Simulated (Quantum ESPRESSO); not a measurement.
# LiH (Fm-3m) in Quantum ESPRESSO: a series of runs

Aim: see how the results for LiH move with the level of theory and the settings. Levels: PBE, HSE06. Tasks: single point.

Everything below comes from runs of Quantum ESPRESSO 7.5. Logs are shortened: lines on timing, memory, paths and dates and some standing lists are left out, and cuts for length are marked.

## Step 1: The structure

It takes space group Fm-3m (No. 225, cubic). The conventional cell has a = 4.074 Å, b = 4.074 Å, c = 4.074 Å, α = 90.00°, β = 90.00°, γ = 90.00°. Around Li (site symmetry m-3m) lie 6 H at 2.04 Å. Around H (site symmetry m-3m) lie 6 Li at 2.04 Å.

## Step 2: Single point, PBE

File pw.in:

```
&CONTROL
  calculation = 'scf'
  prefix = 'pwscf'
  outdir = './tmp'
  pseudo_dir = './pseudo'
  tprnfor = .true.
  tstress = .true.
  disk_io = 'nowf'
/
&SYSTEM
  ibrav = 0
  nat = 2
  ntyp = 2
  ecutwfc = 70
  nbnd = 7
  occupations = 'smearing'
  smearing = 'fd'
  degauss = 0.00367493
/
&ELECTRONS
  conv_thr = 4d-10
  electron_maxstep = 120
  mixing_beta = 0.5
/
ATOMIC_SPECIES
Li     6.9400 Li_ONCV_PBE-1.2.upf
H      1.0080 H_ONCV_PBE-1.2.upf
CELL_PARAMETERS angstrom
   0.0000000000    2.0367500000    2.0367500000
   2.0367500000    0.0000000000    2.0367500000
   2.0367500000    2.0367500000    0.0000000000
ATOMIC_POSITIONS crystal
Li     0.0000000000    0.0000000000    0.0000000000
H      0.5000000000    0.5000000000    0.5000000000
K_POINTS automatic
8 8 8 0 0 0
```

Potentials or basis: SG15 PBE 1.2.

The run is started by

```console
$ OMP_NUM_THREADS=1 mpirun -n 4 pw.x -nk 4 -in pw.in > pw.out
```

pw.out:

```text
This program is part of the open-source Quantum ESPRESSO suite
     for quantum simulation of materials; please cite
[... 6 lines left out ...]
     using ibrav=0 with symmetry is DISCOURAGED, use correct ibrav instead

     K-points division:     npool     =       4
     Subspace diagonalization in iterative solution of the eigenvalue problem:
     a serial algorithm will be used

     G-vector sticks info
     --------------------
     sticks:   dense  smooth     PW     G-vecs:    dense   smooth      PW
     Sum         583     583    187                 9185     9185    1639

     Using Slab Decomposition

     bravais-lattice index     =            0
     lattice parameter (alat)  =       5.4432  a.u.
     unit-cell volume          =     114.0354 (a.u.)^3
     number of atoms/cell      =            2
     number of atomic types    =            2
     number of electrons       =         4.00
     number of Kohn-Sham states=            7
     kinetic-energy cutoff     =      70.0000  Ry
     charge density cutoff     =     280.0000  Ry
     scf convergence threshold =      4.0E-10
     mixing beta               =       0.5000
     number of iterations used =            8  plain     mixing
     Exchange-correlation= PBE
                           (   1   4   3   4   0   0   0)

     celldm(1)=   5.443166  celldm(2)=   0.000000  celldm(3)=   0.000000
     celldm(4)=   0.000000  celldm(5)=   0.000000  celldm(6)=   0.000000

     crystal axes: (cart. coord. in units of alat)
               a(1) = (   0.000000   0.707107   0.707107 )
               a(2) = (   0.707107   0.000000   0.707107 )
               a(3) = (   0.707107   0.707107   0.000000 )

     reciprocal axes: (cart. coord. in units 2 pi/alat)
               b(1) = ( -0.707107  0.707107  0.707107 )
               b(2) = (  0.707107 -0.707107  0.707107 )
               b(3) = (  0.707107  0.707107 -0.707107 )

     PseudoPot. # 1 for Li read from file:
     Li_ONCV_PBE-1.2.upf
     Pseudo is Norm-conserving, Zval =  3.0
     Generated using ONCVPSP code by D. R. Hamann
     Using radial grid of  602 points,  4 beta functions with:
                l(1) =   0
                l(2) =   0
                l(3) =   1
                l(4) =   1

     PseudoPot. # 2 for H  read from file:
     H_ONCV_PBE-1.2.upf
     Pseudo is Norm-conserving, Zval =  1.0
     Generated using ONCVPSP code by D. R. Hamann
     Using radial grid of  602 points,  2 beta functions with:
                l(1) =   0
                l(2) =   0

     atomic species   valence    mass     pseudopotential
     Li                3.00     6.94000     Li( 1.00)
     H                 1.00     1.00800     H ( 1.00)

     48 Sym. Ops., with inversion, found

   Cartesian axes

     site n.     atom                  positions (alat units)
         1        Li     tau(   1) = (   0.0000000   0.0000000   0.0000000  )
         2        H      tau(   2) = (   0.7071068   0.7071068   0.7071068  )

     number of k points=    29  Fermi-Dirac smearing, width (Ry)=  0.0037
                       cart. coord. in units 2pi/alat
        k(    1) = (   0.0000000   0.0000000   0.0000000), wk =   0.0039062
        k(    2) = (   0.0883883   0.0883883  -0.0883883), wk =   0.0312500
        k(    3) = (   0.1767767   0.1767767  -0.1767767), wk =   0.0312500
        k(    4) = (   0.2651650   0.2651650  -0.2651650), wk =   0.0312500
        k(    5) = (  -0.3535534  -0.3535534   0.3535534), wk =   0.0156250
        k(    6) = (   0.1767767   0.0000000   0.0000000), wk =   0.0234375
        k(    7) = (   0.2651650   0.0883883  -0.0883883), wk =   0.0937500
        k(    8) = (   0.3535534   0.1767767  -0.1767767), wk =   0.0937500
        k(    9) = (  -0.2651650  -0.4419417   0.4419417), wk =   0.0937500
        k(   10) = (  -0.1767767  -0.3535534   0.3535534), wk =   0.0937500
        k(   11) = (  -0.0883883  -0.2651650   0.2651650), wk =   0.0937500
        k(   12) = (   0.0000000  -0.1767767   0.1767767), wk =   0.0468750
        k(   13) = (   0.3535534   0.0000000   0.0000000), wk =   0.0234375
        k(   14) = (   0.4419417   0.0883883  -0.0883883), wk =   0.0937500
        k(   15) = (  -0.1767767  -0.5303301   0.5303301), wk =   0.0937500
        k(   16) = (  -0.0883883  -0.4419417   0.4419417), wk =   0.0937500
        k(   17) = (   0.0000000  -0.3535534   0.3535534), wk =   0.0468750
        k(   18) = (   0.5303301  -0.0000000   0.0000000), wk =   0.0234375
        k(   19) = (  -0.0883883  -0.6187184   0.6187184), wk =   0.0937500
        k(   20) = (   0.0000000  -0.5303301   0.5303301), wk =   0.0468750
        k(   21) = (  -0.7071068   0.0000000   0.0000000), wk =   0.0117188
        k(   22) = (   0.3535534   0.1767767   0.0000000), wk =   0.0937500
        k(   23) = (  -0.2651650  -0.4419417   0.6187184), wk =   0.1875000
        k(   24) = (  -0.1767767  -0.3535534   0.5303301), wk =   0.0937500
        k(   25) = (  -0.1767767  -0.5303301   0.7071068), wk =   0.0937500
        k(   26) = (  -0.0883883  -0.4419417   0.6187184), wk =   0.1875000
        k(   27) = (   0.0000000  -0.3535534   0.5303301), wk =   0.0937500
        k(   28) = (  -0.7071068   0.1767767  -0.0000000), wk =   0.0468750
        k(   29) = (  -0.7071068   0.3535534   0.0000000), wk =   0.0234375

     Dense  grid:     9185 G-vectors     FFT dimensions: (  30,  30,  30)

     Initial potential from superposition of free atoms

     starting charge       3.8851, renormalised to       4.0000
     Starting wfcs are random

     Self-consistent Calculation

     iteration #  1     ecut=    70.00 Ry     beta= 0.50
     Davidson diagonalization with overlap
     ethr =  1.00E-02,  avg # of iterations =  6.4

     total energy              =     -15.47290489 Ry
     estimated scf accuracy    <       0.06041814 Ry

     iteration #  2     ecut=    70.00 Ry     beta= 0.50
     Davidson diagonalization with overlap
     ethr =  1.51E-03,  avg # of iterations =  1.0

     total energy              =     -15.47322011 Ry
     estimated scf accuracy    <       0.00597626 Ry

     iteration #  3     ecut=    70.00 Ry     beta= 0.50
     Davidson diagonalization with overlap
     ethr =  1.49E-04,  avg # of iterations =  1.5

     total energy              =     -15.47400018 Ry
     estimated scf accuracy    <       0.00006282 Ry

     iteration #  4     ecut=    70.00 Ry     beta= 0.50
     Davidson diagonalization with overlap
     ethr =  1.57E-06,  avg # of iterations =  3.9

     total energy              =     -15.47401031 Ry
     estimated scf accuracy    <       0.00000219 Ry

     iteration #  5     ecut=    70.00 Ry     beta= 0.50
     Davidson diagonalization with overlap
     ethr =  5.48E-08,  avg # of iterations =  1.1

     total energy              =     -15.47401027 Ry
     estimated scf accuracy    <       0.00000055 Ry

     iteration #  6     ecut=    70.00 Ry     beta= 0.50
     Davidson diagonalization with overlap
     ethr =  1.38E-08,  avg # of iterations =  1.0

     total energy              =     -15.47401031 Ry
     estimated scf accuracy    <          5.5E-09 Ry

     iteration #  7     ecut=    70.00 Ry     beta= 0.50
     Davidson diagonalization with overlap
     ethr =  1.38E-10,  avg # of iterations =  2.0

     total energy              =     -15.47401031 Ry
     estimated scf accuracy    <          8.3E-10 Ry

     iteration #  8     ecut=    70.00 Ry     beta= 0.50
     Davidson diagonalization with overlap
     ethr =  2.08E-11,  avg # of iterations =  1.0

     End of self-consistent calculation

          k = 0.0000 0.0000 0.0000 (  1139 PWs)   bands (ev):

   -43.8861  -4.8387  15.8921  17.8282  17.8282  17.8282  22.4663

          k = 0.0884 0.0884-0.0884 (  1137 PWs)   bands (ev):

   -43.8804  -4.5679  13.8499  16.4769  17.3026  17.3026  21.9939

          k = 0.1768 0.1768-0.1768 (  1122 PWs)   bands (ev):

   -43.8668  -3.7908   9.8796  15.0156  16.6343  16.6343  22.0067

          k = 0.2652 0.2652-0.2652 (  1131 PWs)   bands (ev):

   -43.8532  -2.7095   6.6029  14.0206  16.4245  16.4245  19.8948

          k =-0.3536-0.3536 0.3536 (  1158 PWs)   bands (ev):

   -43.8476  -2.0729   5.2113  13.6692  16.4890  16.4890  19.0358

          k = 0.1768 0.0000 0.0000 (  1151 PWs)   bands (ev):

   -43.8786  -4.4715  14.1833  15.6870  15.6870  18.6287  19.1722

          k = 0.2652 0.0884-0.0884 (  1126 PWs)   bands (ev):

   -43.8677  -3.8410  11.1705  13.9511  14.5863  17.9488  19.9651

          k = 0.3536 0.1768-0.1768 (  1119 PWs)   bands (ev):

   -43.8541  -2.7953   7.6137  12.5353  14.2155  16.8652  21.8252

          k =-0.2652-0.4419 0.4419 (  1129 PWs)   bands (ev):

   -43.8459  -1.8537   5.4497  11.6890  14.6153  15.9898  21.7076

          k =-0.1768-0.3536 0.3536 (  1131 PWs)   bands (ev):

   -43.8477  -2.1028   5.9648  11.4691  15.6422  15.7535  20.7481

          k =-0.0884-0.2652 0.2652 (  1124 PWs)   bands (ev):

   -43.8586  -3.1906   8.7935  11.8601  15.9389  17.4050  20.7154

          k = 0.0000-0.1768 0.1768 (  1121 PWs)   bands (ev):

   -43.8722  -4.1190  12.3620  13.1962  16.6441  18.3899  22.0723

          k = 0.3536 0.0000 0.0000 (  1118 PWs)   bands (ev):

   -43.8607  -3.3384  10.5427  13.1522  13.1522  16.3679  17.5877

          k = 0.4419 0.0884-0.0884 (  1122 PWs)   bands (ev):

   -43.8499  -2.3501   8.0198  10.9317  12.4930  16.6937  18.1458

          k =-0.1768-0.5303 0.5303 (  1121 PWs)   bands (ev):

   -43.8417  -1.2196   5.7736   9.1501  12.6394  16.1831  21.3872

          k =-0.0884-0.4419 0.4419 (  1135 PWs)   bands (ev):

   -43.8409  -1.0744   5.6161   8.3404  13.5910  15.8110  24.5138

          k = 0.0000-0.3536 0.3536 (  1125 PWs)   bands (ev):

   -43.8479  -2.1317   7.8597   8.4733  15.3068  15.7738  22.9787

          k = 0.5303-0.0000 0.0000 (  1126 PWs)   bands (ev):

   -43.8431  -1.4171   6.1959  11.5486  11.5486  14.6764  17.0813

          k =-0.0884-0.6187 0.6187 (  1131 PWs)   bands (ev):

   -43.8376  -0.2687   4.5269   9.5351  11.4175  16.0072  17.5731

          k = 0.0000-0.5303 0.5303 (  1135 PWs)   bands (ev):

   -43.8367  -0.0584   4.5499   7.8278  12.1040  16.0960  21.0515

          k =-0.7071 0.0000 0.0000 (  1138 PWs)   bands (ev):

   -43.8358   0.4147   3.4390  11.0072  11.0072  14.1119  17.0384

          k = 0.3536 0.1768 0.0000 (  1117 PWs)   bands (ev):

   -43.8569  -3.0376   9.7090  10.5447  14.2717  17.5588  20.0593

          k =-0.2652-0.4419 0.6187 (  1133 PWs)   bands (ev):

   -43.8461  -1.8954   6.8397   9.3642  13.6007  16.7701  22.1637

          k =-0.1768-0.3536 0.5303 (  1128 PWs)   bands (ev):

   -43.8416  -1.1978   5.4194   9.0813  13.3486  16.3854  22.8710

          k =-0.1768-0.5303 0.7071 (  1129 PWs)   bands (ev):

   -43.8418  -1.2420   6.2910   8.9029  12.0642  17.2216  18.4325

          k =-0.0884-0.4419 0.6187 (  1125 PWs)   bands (ev):

   -43.8374  -0.3015   5.2119   7.2976  12.0829  16.9422  21.6076

          k = 0.0000-0.3536 0.5303 (  1126 PWs)   bands (ev):

   -43.8391  -0.7392   6.2068   6.8476  12.6781  16.7978  24.4272

          k =-0.7071 0.1768-0.0000 (  1134 PWs)   bands (ev):

   -43.8357   0.3103   3.9946   8.3515  11.4111  17.2492  17.8824

          k =-0.7071 0.3536 0.0000 (  1124 PWs)   bands (ev):

   -43.8356   0.2103   5.6525   5.6525  11.8217  17.5396  23.9089

     the Fermi energy is     2.2420 ev

!    total energy              =     -15.47401031 Ry
     estimated scf accuracy    <          6.2E-11 Ry
     smearing contrib. (-TS)   =      -0.00000000 Ry
     internal energy E=F+TS    =     -15.47401031 Ry

     The total energy is F=E-TS. E is the sum of the following terms:
     one-electron contribution =      -7.76368204 Ry
     hartree contribution      =       3.11057220 Ry
     xc contribution           =      -4.01544666 Ry
     ewald contribution        =      -6.80545381 Ry

     convergence has been achieved in   8 iterations

     Forces acting on atoms (cartesian axes, Ry/au):

     atom    1 type  1   force =    -0.00000000    0.00000000    0.00000000
     atom    2 type  2   force =     0.00000000    0.00000000   -0.00000000

     Total force =     0.000000     Total SCF correction =     0.000000

     Computing stress (Cartesian axis) and pressure

          total   stress  (Ry/bohr**3)                   (kbar)     P=      -17.05
  -0.00011591   0.00000000   0.00000000          -17.05        0.00        0.00
   0.00000000  -0.00011591   0.00000000            0.00      -17.05        0.00
   0.00000000   0.00000000  -0.00011591            0.00        0.00      -17.05

=------------------------------------------------------------------------------=
   JOB DONE.
=------------------------------------------------------------------------------=
```

It took 1.5 s on 4 MPI ranks of Arm Neoverse V2, shared host; peak memory 0.2 GiB.

What came out:

```yaml
Free_energy: -210.5346 eV
Pressure: -1.7 GPa
Band_gap_on_the_k_mesh: 3.02 eV, direct
```

A k mesh can miss the band edges. As with any semilocal functional, this PBE gap is likely too small.

(Continued in part 2 of 2.)
